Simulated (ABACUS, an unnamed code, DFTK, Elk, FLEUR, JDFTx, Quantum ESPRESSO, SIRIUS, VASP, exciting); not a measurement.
**One calculation of GaAs, 11 ways**

```
As Ga
1.0
     0.00000    2.82685    2.82685
     2.82685    0.00000    2.82685
     2.82685    2.82685    0.00000
As Ga
1 1
Direct
  0.75000 0.75000 0.75000
  0.00000 0.00000 0.00000
```

Alike in all runs: task equation of state; functional PBE; k mesh 8 × 8 × 8; occupations fermi-dirac, width 0.05 eV; no spin polarisation; no spin-orbit coupling.

```tsv
program and potentials	plane-wave cutoff (eV)	notes	equilibrium volume (Å³/atom)	bulk modulus (GPa)
Quantum ESPRESSO, SSSP 1.3 efficiency PBE	952	-	23.76	60.5
SIRIUS, PseudoDojo 0.4.1 PBE standard (scalar relativistic)	1152	-	23.74	60.5
JDFTx, PseudoDojo-SR-PBE-0.5-standard	1143	-	23.74	60.6
FLEUR, all-electron, FLAPW	-	-	23.70	61.0
VASP, PBE PAW files As, Ga_d, 520 eV	520	-	23.77	60.0
unnamed code, all-electron LAPW, scalar-relativistic	-	-	23.71	60.4
ABACUS, PseudoDojo NC SR 0.4.1 PBE standard, plane waves	1143	-	23.74	60.5
Elk, all-electron APW+lo, large basis	-	-	23.71	60.5
unnamed code, unnamed-code PAW (earlier soft set)	420	-	23.71	60.4
DFTK, PseudoDojo SR PBE 0.4.1 standard (PBE)	1143	-	23.74	60.5
exciting, all-electron LAPW+lo, shipped species files, valence relativity iora*	-	-	23.69	61.0
```

The equilibrium volume spans 23.69 (exciting, all-electron LAPW+lo, shipped species files, valence relativity iora*) to 23.77 Å³/atom (VASP, PBE PAW files As, Ga_d, 520 eV), with all-electron results at 23.69 to 23.71. The bulk modulus spans 60.0 (VASP, PBE PAW files As, Ga_d, 520 eV) to 61.0 GPa (exciting, all-electron LAPW+lo, shipped species files, valence relativity iora*), with all-electron results at 60.4 to 61.0.

Differences between rows come from potentials, basis sets and numerical settings, since the functional is the same but for its coding. Runs on potential files found faulty are left out.

Time and hardware (inputs of 2 atoms): PBE equation of state in ABACUS, 44 s on 4 MPI ranks. The hosts were shared, so the times are rough. The unnamed code was a development build. The version of Quantum ESPRESSO was 7.5.
